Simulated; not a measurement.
Au2S: the gap under pressure

Au2S, Pn-3m, a = 5.237 Å. The structure is a COD entry; whether it is the stable form wasn't checked. The program: PBEsol, PAW, 420 eV, Γ-centred 6×6×6 mesh on 6 atoms, Gaussian smearing 0.02 eV; no spin polarisation. Cell and atoms are relaxed at each pressure, and no other structure is tried, so the rows at high pressure may lie past a change of phase. The gap is sought over the whole zone. The pressures are the targets, met within 0.08 GPa.

| P (GPa) | gap y (eV) |
| --- | --- |
| -2.0 | ? |
| 0.0 | 1.912 |
| 2.0 | 1.804 |
| 5.0 | 1.660 |
| 10.0 | 1.447 |
| 20.0 | 1.096 |
| 40.0 | 0.549 |

Problem. Fit y = E0 + αP + βP² to the other rows and predict the missing gap.

Solution. Least squares on the rows shown. y = 1.9003 − 0.047898 P + 0.00035425 P². So α = -47.9 meV/GPa, but the rows at 0 and 2 GPa alone give -54 meV/GPa, so the parabola doesn't give the slope at zero pressure. With a term in P³ added, the coefficient of P becomes -0.05390, 13 % more, which shows how far this figure hangs on the form. At P = -2.0 the fit asked for gives 1.998 eV. The run gave 2.026 eV, so the fit is 0.028 eV too low, 1.9 % of the span of the series, against an rms of 0.009 eV on the fitted rows. The row lies outside the fitted range. With a term in P³ added, a fit to the same known rows predicts 2.022 eV, so most of the miss is curvature that the known rows already hold.

Spin-orbit coupling is left out, which matters for the bands of heavy elements. Semilocal functionals give gaps under the measured ones; changes of the gap mostly carry over better.

Cost: 13 of the runs behind this (inputs of 6 atoms) took 14 to 24 s of wall time each (median 20 s), on one thread of Arm Neoverse V2. Of these: PBEsol cell relaxation, 24 s. Launch command: `dft run input.yaml --threads 1 --pin off --max-ram 2560MiB --backend cpu --events-out ev --progress --plain --runs-dir out`. The hosts were shared with other jobs. The program was a development build.
